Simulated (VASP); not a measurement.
HBr:

```xyz
4
Lattice="3.2539 -2.7044 0.0000 3.2539 2.7044 0.0000 0.0000 0.0000 5.4523" Properties=species:S:1:pos:R:3 pbc="T T T"
H     3.2539   -2.4019    3.7169
H     3.2539    2.4019    0.9908
Br    3.2539   -1.3596    2.7114
Br    3.2539    1.3596    5.4375
```

The cell comes from a database or a generator and needn't be the stable form of this composition.

| Property | Result |
| --- | --- |
| Program | VASP 6.6.1 |
| Task | relaxation of cell and atoms |
| Functional | PBE |
| Potentials or basis | VASP PAW PBE potentials, release 64 (H, Br) |
| Cutoff | 600 eV |
| k mesh | 6 × 6 × 4 |
| Occupations | gaussian, width 0.02 eV |
| Spin | no spin polarisation |

At the start: pressure 1.0 GPa; volume 23.99 Å³/atom.

Task: Where does the relaxation end?

Result: Over 18 steps the energy falls by 9.7 meV/atom and the volume is 28.90 Å³/atom (+20.5 %); space group Cmc2_1 (No. 36, to 0.05 Å).

Step by step:
| step | energy change (eV) | largest force (eV/Å) | pressure (GPa) | volume (Å³) |
| --- | --- | --- | --- | --- |
| 1 | 0.0000 | 0.2940 | 1.00 | 95.96 |
| 2 | 0.0029 | 0.5022 | -0.49 | 98.06 |
| 3 | -0.0065 | 0.1074 | 0.30 | 96.90 |
| 4 | -0.0093 | 0.1017 | 0.28 | 97.69 |
| 5 | -0.0168 | 0.0852 | 0.21 | 100.08 |
| 6 | -0.0272 | 0.0552 | 0.10 | 104.96 |
| 7 | -0.0344 | 0.0303 | -0.05 | 115.13 |
| 8 | -0.0358 | 0.0210 | -0.04 | 114.96 |
| 9 | -0.0380 | 0.0117 | 0.02 | 114.39 |
| 10 | -0.0381 | 0.0170 | 0.04 | 114.29 |
| 11 | -0.0368 | 0.1738 | -0.26 | 115.07 |
| 12 | -0.0381 | 0.0262 | -0.02 | 114.43 |
| 13 | -0.0383 | 0.0222 | -0.01 | 114.61 |
| 14 | -0.0387 | 0.0134 | -0.01 | 115.13 |
| 15 | -0.0387 | 0.0147 | -0.02 | 116.17 |
| 16 | -0.0388 | 0.0119 | -0.01 | 115.64 |
| 17 | -0.0387 | 0.0478 | 0.08 | 115.48 |
| 18 | -0.0388 | 0.0018 | 0.01 | 115.61 |

Final structure:
```
CELL_PARAMETERS angstrom
3.72888 -2.82251 0.00000
3.72888 2.82251 0.00000
0.00000 0.00000 5.49227
ATOMIC_POSITIONS crystal
H 0.94810 0.05190 0.68566
H 0.05190 0.94810 0.18566
Br 0.76760 0.23239 0.49334
Br 0.23239 0.76760 0.99334
```

Caveat: the volume moved by over 15 % at a fixed basis, so the end points are rough.

The PBE cell relaxation behind this (4 atoms in its input) took 8.6 min of wall time on one MPI rank of Intel Xeon Platinum 8488C (Sapphire Rapids). The command was `mpirun -np 1 vasp_std > vasp.out`. The host was shared with other jobs.
